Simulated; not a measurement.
# EuClF (P4/nmm): reference runs

How does EuClF come out in PBE? The cell is run as given and disturbed.

All numbers are computed with an electronic-structure code; they aren't measurements. Logs are shortened: lines on timing, memory, paths and dates and some standing lists are left out, and cuts for length are marked.

## 1. Starting point

It takes space group P4/nmm (No. 129, tetragonal). The conventional cell has a = 4.084 Å, b = 4.084 Å, c = 6.979 Å, α = 90.00°, β = 90.00°, γ = 90.00°. Around Eu (site symmetry 4mm) lie 4 F at 2.50 Å. Cl (site symmetry 4mm) has 5 Eu at 3.06 to 3.07 Å and 4 F at 3.21 Å as nearest neighbours. F (site symmetry -4m2) is surrounded by 4 Eu at 2.50 Å.

The cell comes from a database or a generator and needn't be the stable form of this composition.

## 2. Single point, PBE, collinear spin, ferromagnetic start

File input.yaml:

```yaml
crystal:
  lattice:
    - [4.08367072, 0.0, 0.0]
    - [0.0, 4.08367072, 0.0]
    - [0.0, 0.0, 6.97853229]
  atoms:
    - { symbol: Eu, position: [0.5, 0.0, 0.20598198], spin: 7.0 }
    - { symbol: Eu, position: [0.0, 0.5, 0.79401802], spin: 7.0 }
    - { symbol: Cl, position: [0.5, 0.0, 0.64499622] }
    - { symbol: Cl, position: [0.0, 0.5, 0.35500378] }
    - { symbol: F, position: [0.5, 0.5, 0.0] }
    - { symbol: F, position: [0.0, 0.0, 0.0] }
hamiltonian:
  xc: pbe
  pseudopotentials: { kind: paw }
magnetization:
  spin_polarized: true
kpoints:
  mp_grid: { grid: [7, 7, 4] }
scf:
  occupations: { method: fermi_dirac, width: 0.05 }
output:
  forces: true
  stress: true
  eigenvalues: true
  write_density: true
  write_potential: true
  elf: true
  volumetric_format: npy
```

Potentials or basis: built-in PAW.

Started as:

```bash
$ dft run input.yaml --threads 2 --pin off --max-ram 5120MiB --backend cpu --events-out ev --progress --plain --runs-dir out
```

What it wrote:

```text
Warning: RAYON_NUM_THREADS=2 ignored (pool sized by the plan → 2); use --threads N
Engine: dft, aarch64-unknown-linux-gnu
Pseudopotentials: kind: paw
Pseudopotential: Eu, paw, valence charge 17, recommended cutoff 420 eV (normal), Eu.paw
Pseudopotential: Cl, paw, valence charge 7, recommended cutoff 420 eV (normal), Cl.paw
Pseudopotential: F, paw, valence charge 7, recommended cutoff 420 eV (normal), F.paw
Functional definition: PBE
  parameter kappa = 0.804
  parameter beta = 0.06672455060314922
  exchange = pbe_x(kappa = kappa, mu = beta*pi^2/3)
  correlation = pbe_c(beta = beta)
Crystal: 6 atoms, lattice volume = 116.377 Å³
Basis set: ecut = 420 eV, 2303 PW (Γ), exchange–correlation on 60×60×96 points (8 copies of the dense FFT grid, shifted against one another)
Bands: 46, of which v1, the nominal top of the filled ones, is band 31 counted from 1 (30 counted from 0)
Symmetry: 16 space group operations
Space group: P4/nmm (ITA 129), of the structure as read, at distance tolerance 4.9e-5 Å
Magnetic group: BNS 129.411 (UNI 1071), of the structure as read, at distance tolerance 4.9e-5 Å
k-points: 30 of 196
Non-local potential: Eu, projectors of the file, l = 0: 3, l = 1: 2, l = 2: 2, l = 3: 3
Non-local potential: Cl, projectors of the file, l = 0: 2, l = 1: 2, l = 2: 2
Non-local potential: F, projectors of the file, l = 0: 2, l = 1: 2, l = 2: 1
PAW form: soft (Blöchl's): semilocal exchange-correlation on the pseudo side does not see the compensation charge
PAW one-centre angular grid: Eu, 590 points (default); XC on 64 Gauss nodes
PAW one-centre angular grid: Cl, 110 points (default); XC on 64 Gauss nodes
PAW one-centre angular grid: F, 110 points (default); XC on 64 Gauss nodes
Initial density: superposition of atomic densities (chi_scale 0.1, normalization cell, long waves 12 % of neutral atoms (reshape's long-wave potential 1.12 eV rms, cloud 1.59 Å wide))
Starting moments: Σ|m| = 14 μB on 2 of 6 sites
Initial wavefunctions: pseudopotential atomic-orbital guess
Functional: x = pbe(κ = 0.804, μ = 0.2195149727645171), c = pbe(β = 0.06672455060314922)
SCF iter   1: F=—  HF=-21319.361158 eV  |F-HF|=—  |Δ(HF+E_count)|=         —  Δρ=5.37e-2 (↑5.37e-2 ↓2.53e-2)  dr2=6.66e0  dr2_m=1.08e0  M=13.841 μB ∫|m|=13.966 μB  β_m=0.30  ethr=3.10e-3  ⟨swp⟩=6.3  Hψ=10778  notcnv=0
Mixer restart at iter 1: flushing history
[... 14 lines left out ...]
SCF iter  14: F=-21321.843176 eV  HF=-21321.843176 eV  |F-HF|=7.56e-9  |Δ(HF+E_count)|=   9.80e-8  Δρ=1.24e-6 (↑1.24e-6 ↓1.06e-6)  dr2=6.55e-9  dr2_m=2.43e-10  M=14.000 μB ∫|m|=14.115 μB  ethr=1.18e-10  ⟨swp⟩=14.6  Hψ=20269  notcnv=0
SCF 1 converged in 14 iterations: F = -21321.843176 eV  dr2 = 6.55e-9
SCF converged after 14 iterations
Magnetization: 14.0000 μB (38.0000 up, 24.0000 down)
Absolute magnetization: 14.1149 μB (∫|ρ↑−ρ↓|, with the PAW one-centre terms)
Spin contamination: 0.0114 ħ² per cell (⟨S²⟩ above its minimum at these occupations)
Per-site moments (μB) at R_I (Å): [(6.7217470733302855, 1.0300414586871574), (6.7217470733302855, 1.0300414586871571), (-0.006963924085701866, 1.2637659579640468), (-0.006963924085701424, 1.2637659579640468), (-0.004946334089960712, 1.0300414586871571), (-0.00494633408996088, 1.0300414586871571)]
Free energy (F): -21321.843176 eV
Harris-Foulkes:  -21321.843176 eV  (|F-HF|=7.56e-9)
Internal energy: -21321.843093 eV  (E = F + TS)
E sigma→0 (E₀):  -21321.843135 eV
Entropy (-TS):   -0.000083 eV (-0.014 meV/atom)
Fermi energy:    11.639996 eV
--- Per-component energies (eV) ---
  E_band       = -31.657309
  E_kinetic    = 1438.323088
  E_local      = -5873.294540  (includes V_loc(G=0)·N_el)
  E_nonlocal   = 1167.313823
  E_hartree    = 2337.337331
  E_xc         = -729.706584
  E_vxc        = -856.295351  (∫ρ·V_xc dr)
  E_paw        = -14504.593286  (= ΣΔE_a)
  E_vpaw       = -582.384207  (= ΣTr[D̂ρ^β])
  E_aug_tail   = 0.004340  (compensation charges beyond the density's cutoff)
  E_ewald      = -5157.227265
  E_smearing   = -0.000083  (= −TS)
  E_closure    = -0.000000  (closes the sum)
  Σ components = -21321.843176   (vs F -21321.843176, Δ=0.00e0)
--- Forces (eV/Å), atoms counted from 1 ---
  atom   1  Eu    -0.00000000     0.00000000     0.12313719
  atom   2  Eu     0.00000000     0.00000000    -0.12313719
  atom   3  Cl     0.00000000     0.00000000    -0.04958988
  atom   4  Cl    -0.00000000     0.00000000     0.04958988
  atom   5  F     -0.00000000     0.00000000     0.00000000
  atom   6  F      0.00000000     0.00000000    -0.00000000
  max |Σ_I F_I| component: 6.94e-18 eV/Å
--- Stress (GPa, compression-positive) ---
        1.762601       0.000000      -0.000000
        0.000000       1.762601       0.000000
       -0.000000       0.000000       1.851409
  P = ⅓ Tr σ = 1.7922 GPa (17.922 kbar)
--- Band table (eV; the first three rows and the last of 60) ---
  k-point 0 ↑: bands = ["-30.5454", "-30.5221", "-14.8215", "-14.3341", "-9.4422", "-9.4422", "-9.3658", "-9.3413", "-9.3413", "-9.2572", "-6.3370", "-6.0376", "3.2493", "3.3324", "3.3324", "3.6227", "4.4501", "4.4501", "4.8494", "5.3246", "5.3246", "6.2685", "6.2685", "6.2909", "10.7566", "10.9328", "10.9368", "10.9776", "10.9776", "11.0108", "11.0165", "11.0212", "11.0435", "11.0435", "11.0663", "11.0663", "11.0857", "11.0857", "11.8451", "12.2883", "13.1735", "13.5265", "13.5586", "13.9969", "14.3809", "14.9052"]
  k-point 1 ↑: bands = ["-30.5449", "-30.5225", "-14.8216", "-14.3341", "-9.4429", "-9.4392", "-9.4392", "-9.3444", "-9.3444", "-9.1748", "-6.3477", "-6.0262", "3.2058", "3.3338", "3.3338", "3.6203", "4.4105", "4.4105", "4.9898", "5.4042", "5.4042", "6.0305", "6.2326", "6.2326", "10.7791", "10.9326", "10.9427", "10.9858", "10.9858", "10.9881", "11.0085", "11.0300", "11.0472", "11.0472", "11.0571", "11.0571", "11.0817", "11.0817", "12.0030", "12.7258", "13.2225", "13.5237", "13.6390", "14.2732", "14.2917", "14.6361"]
  k-point 2 ↑: bands = ["-30.5445", "-30.5229", "-14.8217", "-14.3341", "-9.4881", "-9.4359", "-9.4359", "-9.3477", "-9.3477", "-9.1244", "-6.3581", "-6.0152", "3.1628", "3.3353", "3.3353", "3.6182", "4.3749", "4.3749", "5.2479", "5.4862", "5.4862", "5.6618", "6.1901", "6.1901", "10.7998", "10.9324", "10.9503", "10.9756", "10.9975", "10.9975", "10.9987", "11.0306", "11.0436", "11.0436", "11.0528", "11.0528", "11.0765", "11.0765", "12.3045", "12.7878", "13.4142", "13.6508", "13.7592", "14.1263", "14.3157", "15.0468"]
  k-point 29 ↓: bands = ["-27.3878", "-27.3860", "-14.6756", "-14.6558", "-7.3848", "-7.2503", "-7.2307", "-7.1699", "-6.9606", "-6.9100", "-6.0036", "-5.9856", "3.0470", "3.1368", "4.0857", "4.0886", "4.4967", "4.5119", "4.6800", "4.6890", "5.7235", "5.7467", "5.8848", "5.9185", "14.7587", "14.7700", "15.0640", "15.1140", "15.1389", "15.1423", "15.4947", "15.5270", "15.6061", "15.6229", "15.6814", "15.6864", "15.7259", "15.7572", "15.8321", "15.8352", "15.8419", "15.9201", "16.1217", "16.1370", "16.2208", "16.4341"]
```

rho_z.tsv:

```text
# z_ang	rho[e/angstrom^3]	rho_spin[e/angstrom^3]
# format = dft-planar-average/11
# lattice	4.083670720	0.000000000	0.000000000
# lattice	0.000000000	4.083670720	0.000000000
# lattice	0.000000000	0.000000000	6.978532290
# sites	6
# site	63	2.041835360	0.000000000	1.437451899
# site	63	0.000000000	2.041835360	5.541080391
# site	17	2.041835360	0.000000000	4.501126948
# site	17	0.000000000	2.041835360	2.477405342
# site	9	2.041835360	2.041835360	0.000000000
# site	9	0.000000000	0.000000000	0.000000000
0.000000	1.097406e0	1.125313e-3
0.145386	9.948296e-1	1.759350e-3
0.290772	7.508336e-1	3.966948e-3
0.436158	5.065191e-1	8.493450e-3
0.581544	3.686693e-1	1.738391e-2
0.726930	3.492804e-1	3.793027e-2
[... 40 lines left out ...]
6.687760	7.508336e-1	3.966948e-3
6.833146	9.948296e-1	1.759350e-3
```

Run time: 22 s. Hardware: 2 threads of Arm Neoverse V1, shared host; peak memory 0.59 GiB.

Results:

* Free energy: -21321.8432 eV
* Pressure: 1.8 GPa
* Largest force: 0.123 eV/Å
* Band gap on the k mesh: 0.73 eV, indirect (least direct gap 0.76 eV)
* Net moment: 14.00 μB per cell
* Absolute moment: 14.11 μB per cell
* Site moments: Eu +6.72; Cl -0.01; F -0.00 μB

Forces in eV/Å, atoms in the order of the input:
```
Eu   0.000  0.000  0.123
Eu   0.000  0.000 -0.123
Cl   0.000  0.000 -0.050
Cl   0.000  0.000  0.050
F    0.000  0.000  0.000
F    0.000  0.000  0.000
```

Caveat: odd divisions of the mesh miss points on the zone boundary, where band edges often lie, so the gap on the mesh can be too wide; spin-orbit coupling is left out, which moves the levels of the heavy elements; without U or exact exchange the f levels are misplaced, which can shift volumes.

## 3. Single point, PBE, collinear spin, ferromagnetic start (atoms moved at random, drawn with an rms of 0.05 Å)

File input.yaml:

```yaml
crystal:
  lattice:
    - [4.08367072, 0.0, 0.0]
    - [0.0, 4.08367072, 0.0]
    - [0.0, 0.0, 6.97853229]
  atoms:
    - { symbol: Eu, position: [0.495122, 0.006679, 0.207858], spin: 7.0 }
    - { symbol: Eu, position: [0.00056, 0.503826, 0.798379], spin: 7.0 }
    - { symbol: Cl, position: [0.498836, -0.011384, 0.643167] }
    - { symbol: Cl, position: [-0.006564, 0.495858, 0.358032] }
    - { symbol: F, position: [0.491831, 0.504866, 0.00125] }
    - { symbol: F, position: [0.003258, -0.001407, 0.001072] }
hamiltonian:
  xc: pbe
  pseudopotentials: { kind: paw }
magnetization:
  spin_polarized: true
kpoints:
  mp_grid: { grid: [7, 7, 4] }
scf:
  occupations: { method: fermi_dirac, width: 0.05 }
output:
  forces: true
  stress: true
  eigenvalues: true
```

Potentials or basis: built-in PAW.

Started as:

```bash
$ dft run input.yaml --threads 2 --pin off --max-ram 5120MiB --backend cpu --events-out ev --progress --plain --runs-dir out
```

Wall time 3.8 min (2 threads of Arm Neoverse V1, shared host); peak memory 1.2 GiB.

Results (log left out):

```
Free energy            : -21321.8291 eV
Pressure               : 1.9 GPa
Largest force          : 0.310 eV/Å
Band gap on the k mesh : 0.74 eV, indirect (least direct gap 0.78 eV)
Net moment             : 14.00 μB per cell
Absolute moment        : 14.11 μB per cell
Site moments           : Eu +6.71, +6.70; Cl -0.01; F -0.01 μB
```

Forces on the atoms (eV/Å):
```
Eu   0.058 -0.089  0.161
Eu  -0.090 -0.113 -0.274
Cl  -0.007  0.125  0.044
Cl   0.028  0.036 -0.010
F    0.155 -0.050  0.044
F   -0.145  0.091  0.036
```

Stress tensor (GPa, compression positive):
```
 1.92  0.00  0.18
 0.00  1.89 -0.02
 0.18 -0.02  2.02
```

Levels at points of the mesh, in eV from the valence-band top:
Spin up:
```tsv
k point	band 36	band 37	band 38	band 39	band 40	band 41
(0.00, 0.00, 0.00)	-0.06	-0.04	-0.04	0.74	1.15	2.00
(0.00, 0.00, -0.50)	-0.08	-0.05	-0.05	1.20	1.69	2.29
```
Spin down:
```tsv
k point	band 22	band 23	band 24	band 25	band 26	band 27
(0.00, 0.00, 0.00)	-4.82	-4.79	-4.78	0.97	1.57	2.67
(0.00, 0.00, -0.50)	-5.41	-4.86	-4.86	1.65	1.79	2.66
```

Caveat: odd divisions of the mesh miss points on the zone boundary, where band edges often lie, so the gap on the mesh can be too wide; spin-orbit coupling is left out, which moves the levels of the heavy elements; without U or exact exchange the f levels are misplaced, which can shift volumes.
